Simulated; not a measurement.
Space group P6_3mc (No. 186). a = 3.130 Å, b = 3.130 Å, c = 5.018 Å, α = 90.00°, β = 90.00°, γ = 120.00°
```
atom site symmetry x y z
  Al    2b       3m.  0.3333  0.6667  0.9992
   N    2b       3m.  0.3333  0.6667  0.3808
```

Equation of state of this AlN structure (not necessarily the ground state), with shape and atoms relaxed at each volume where symmetry leaves them free. Level of theory: DFT PBE, scalar-relativistic, plane waves, PAW.

Cutoff 420 eV; k points 9×9×6 on the computed 4-atom cell (Γ-centred); Gaussian smearing, width 0.02 eV; no spin polarisation.

```json
{"V (Å³/atom)": "9.368", "E − E(largest V) (meV/atom)": "58.48", "P (GPa)": "31.43", "gap on mesh (eV)": "5.08"}
{"V (Å³/atom)": "9.687", "E − E(largest V) (meV/atom)": "5.66", "P (GPa)": "21.78", "gap on mesh (eV)": "4.82"}
{"V (Å³/atom)": "10.007", "E − E(largest V) (meV/atom)": "-29.23", "P (GPa)": "13.43", "gap on mesh (eV)": "4.55"}
{"V (Å³/atom)": "10.326", "E − E(largest V) (meV/atom)": "-48.65", "P (GPa)": "6.24", "gap on mesh (eV)": "4.29"}
{"V (Å³/atom)": "10.645", "E − E(largest V) (meV/atom)": "-54.71", "P (GPa)": "0.00", "gap on mesh (eV)": "4.03"}
{"V (Å³/atom)": "10.965", "E − E(largest V) (meV/atom)": "-49.25", "P (GPa)": "-5.37", "gap on mesh (eV)": "3.79"}
{"V (Å³/atom)": "11.284", "E − E(largest V) (meV/atom)": "-33.78", "P (GPa)": "-10.02", "gap on mesh (eV)": "3.55"}
{"V (Å³/atom)": "11.710", "E − E(largest V) (meV/atom)": "0.00", "P (GPa)": "-15.23", "gap on mesh (eV)": "3.26"}
```

Task: Fit a third-order Birch–Murnaghan equation to E(V).

Result: V0 = 10.65 Å³/atom, B0 = 192 GPa, B0' = 3.9.

Wall-clock times with 4 atoms in the input, where recorded: PBE fixed-volume relaxation (4 runs), 8 to 13 s each; PBE cell relaxation, 22 s. They ran on one thread of Arm Neoverse V2. Launch command: `dft run input.yaml --threads 1 --pin off --max-ram 2560MiB --backend cpu --events-out ev --progress --plain --runs-dir out`. This isn't a like-for-like benchmark. The hosts were shared, and the program was a development build.
